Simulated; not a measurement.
This run on LuMnIn needs a look.

input.yaml

```yaml
crystal:
  lattice:
    - [4.7365597518, -0.094731195, 0.0]
    - [-2.4503194973, 4.1493466691, 0.0]
    - [0.0, 0.0, 3.400741]
  atoms:
    - { symbol: Lu, position: [0.0, 0.0, 0.0] }
    - { symbol: In, position: [0.6666666667, 0.3333333333, 0.5] }
    - { symbol: Mn, position: [0.3333333333, 0.6666666667, 0.5], spin: 4.0 }
hamiltonian:
  xc: pbe
  pseudopotentials: { kind: paw }
magnetization:
  spin_polarized: true
kpoints:
  mp_grid: { grid: [6, 6, 7] }
  band_path:
    path:
      - [[0.0, 0.0, 0.0], [-0.5, 0.5, 0.0], [-0.6661329064, 0.3215055822, 0.0], [-0.5, 0.0, 0.0], [-0.5, 0.0, -0.5], [-0.3338670936, -0.3215055822, -0.5], [0.0, -0.5, -0.5], [0.0, -0.5, 0.0], [-0.3338670936, -0.3215055822, 0.0]]
      - [[-0.6661329064, 0.3215055822, -0.5], [-0.5, 0.5, -0.5], [0.0, 0.0, -0.5]]
      - [[-0.5, 0.5, 0.0], [-0.5, 0.5, -0.5]]
    npoints: 14
scf:
  occupations: { method: fermi_dirac, width: 0.05 }
  n_extra_bands: 7
  convergence: { dr2_threshold: 1.0e-20 }
  max_iter: 80
output:
  forces: true
  stress: true
  eigenvalues: true
  fatbands: false
```

Potentials or basis: built-in PAW.

Command:

```sh
$ dft run input.yaml --threads 2 --pin off --max-ram 5632MiB --backend cpu --events-out ev --progress --plain --runs-dir out
```

Output:

```text
Warning: the band count 34 (scf.n_extra_bands) hosts the net moment |M| = 4.0000 μB (N_el = 53) but caps the reachable moment at 2·n_bands − N_el = 15.0000 μB, below the 35 bands that the automatic rule leaves for it — a moment growing past the seed, or the majority channel's smearing tail, pins there with fewer empty majority states than that count leaves; raise or omit scf.n_extra_bands unless the cap is intended
Warning: RAYON_NUM_THREADS=2 ignored (pool sized by the plan → 2); use --threads N
scf.n_extra_bands = 7 over 27 filled bands (N_el = 53.0): the run solves 34 bands
Engine: dft, aarch64-unknown-linux-gnu
Pseudopotentials: kind: paw
Pseudopotential: Lu, paw, valence charge 25, recommended cutoff 420 eV (normal), Lu.paw
[... 76 lines left out ...]
SCF iter  46: F=—  HF=-24229.241650 eV  |F-HF|=—  |Δ(HF+E_count)|=  3.64e-12  Δρ=4.02e-9 (↑4.02e-9 ↓3.79e-9)  dr2=3.22e-14  dr2_m=1.53e-16  M=3.367 μB ∫|m|=4.196 μB  ethr=1.00e-12  ⟨swp⟩=1.0  Hψ=18704  notcnv=0
SCF iter  47: F=—  HF=-24229.241650 eV  |F-HF|=—  |Δ(HF+E_count)|=  3.64e-12  Δρ=7.22e-9 (↑6.97e-9 ↓7.22e-9)  dr2=9.97e-14  dr2_m=3.80e-16  M=3.367 μB ∫|m|=4.196 μB  ethr=1.00e-12  ⟨swp⟩=1.0  Hψ=18703  notcnv=0
SCF iter  48: F=—  HF=-24229.241650 eV  |F-HF|=—  |Δ(HF+E_count)|=  7.28e-12  Δρ=2.77e-9 (↑2.77e-9 ↓2.59e-9)  dr2=1.43e-14  dr2_m=6.33e-17  M=3.367 μB ∫|m|=4.196 μB  ethr=1.00e-12  ⟨swp⟩=1.0  Hψ=15796  notcnv=0
SCF iter  49: F=—  HF=-24229.241650 eV  |F-HF|=—  |Δ(HF+E_count)|=  1.46e-11  Δρ=2.76e-9 (↑2.76e-9 ↓2.48e-9)  dr2=1.33e-14  dr2_m=9.74e-17  M=3.367 μB ∫|m|=4.196 μB  ethr=1.00e-12  ⟨swp⟩=1.0  Hψ=18797  notcnv=0
SCF iter  50: F=—  HF=-24229.241650 eV  |F-HF|=—  |Δ(HF+E_count)|=  3.64e-12  Δρ=4.52e-9 (↑4.52e-9 ↓4.40e-9)  dr2=3.55e-14  dr2_m=8.25e-17  M=3.367 μB ∫|m|=4.196 μB  ethr=1.00e-12  ⟨swp⟩=1.0  Hψ=19465  notcnv=0
SCF iter  51: F=—  HF=-24229.241650 eV  |F-HF|=—  |Δ(HF+E_count)|=  3.64e-12  Δρ=8.91e-9 (↑8.78e-9 ↓8.91e-9)  dr2=1.42e-13  dr2_m=2.24e-16  M=3.367 μB ∫|m|=4.196 μB  ethr=1.00e-12  ⟨swp⟩=1.0  Hψ=18567  notcnv=0
Error: SIGTERM received: cancelled by the caller after 51 completed SCF iterations
```

Problem. Diagnose the run.

Solution. The calculation hadn't finished when its time ran out. The input holds a flaw that was put in on purpose: a threshold that can't be met (scf.convergence.dr2_threshold = 1e-20).

Timing: the PBE band structure behind this (3 atoms in its input) was stopped at its time limit after 3.9 min of wall time on 2 threads of Arm Neoverse V1, with a peak memory of 1.1 GiB. The machine was shared, and the program was a development build.
